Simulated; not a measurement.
# Two states of FeCO3

```yaml
crystal:
  lattice:
    - [2.27815, 1.31528, 4.52369]
    - [-4.55629, 2.63057, 9.04738]
    - [0.00000, -2.63058, 4.52369]
  atoms:
    - { symbol: Fe, position: [0.00000, 0.00000, 0.00000] }
    - { symbol: Fe, position: [0.00000, 0.50000, 0.00000] }
    - { symbol: Fe, position: [0.50000, 0.25000, 0.50000] }
    - { symbol: Fe, position: [0.50000, 0.75000, 0.50000] }
    - { symbol: C, position: [0.25000, 0.12500, 0.25000] }
    - { symbol: C, position: [0.25000, 0.62500, 0.25000] }
    - { symbol: C, position: [0.75000, 0.37500, 0.75000] }
    - { symbol: C, position: [0.75000, 0.87500, 0.75000] }
    - { symbol: O, position: [0.52800, 0.48600, 0.25000] }
    - { symbol: O, position: [0.52800, 0.98600, 0.25000] }
    - { symbol: O, position: [0.25000, 0.26400, 0.97200] }
    - { symbol: O, position: [0.25000, 0.76400, 0.97200] }
    - { symbol: O, position: [0.97200, 0.12500, 0.52800] }
    - { symbol: O, position: [0.97200, 0.62500, 0.52800] }
    - { symbol: O, position: [0.47200, 0.01400, 0.75000] }
    - { symbol: O, position: [0.47200, 0.51400, 0.75000] }
    - { symbol: O, position: [0.75000, 0.23600, 0.02800] }
    - { symbol: O, position: [0.75000, 0.73600, 0.02800] }
    - { symbol: O, position: [0.02800, 0.37500, 0.47200] }
    - { symbol: O, position: [0.02800, 0.87500, 0.47200] }
```

Single point with PBE. Cutoff 420 eV, PAW datasets, 5×3×5 (shifted by 0, 0.5, 0 steps) k mesh, fermi-dirac filling (width 0.1 eV). The cell carries a charge of +2 e on a uniform background.

State A: Fe1 up, Fe2 down, Fe3 up, Fe4 down (collinear spin). State B: Fe1 up, Fe2 up, Fe3 down, Fe4 down (collinear spin).

Q: Which state is lower, and how do they differ?

A: State B is lower by 5.7 meV an atom at zero smearing; in free energy at this smearing B lies -7.0 meV an atom from A. So small a gap isn't resolved on this mesh where a state is a metal.

```tsv
state	free energy (meV/atom)	largest moment in a small sphere (μB)	net moment (μB/cell)	gap on mesh (eV)	pressure (GPa)	largest force (eV/Å)
A	7.0	3.54	0.00	metal	n/a	1.24
B	0.0	3.51	0.00	metal	n/a	1.20
```

Origin: a database entry at a rescaled volume. Caveats: the Fermi level lies in a narrow band between gaps, which spin or distortion may split; semilocal functionals often miss the gap of such magnets; the k mesh is coarse if the cell is a metal; charged cell with a uniform background.

Time and hardware: of two timed runs behind this (inputs of 20 atoms), the shorter took 64 s of wall time and the longer 77 s, on 4 threads (processor not recorded). The program was a development build.
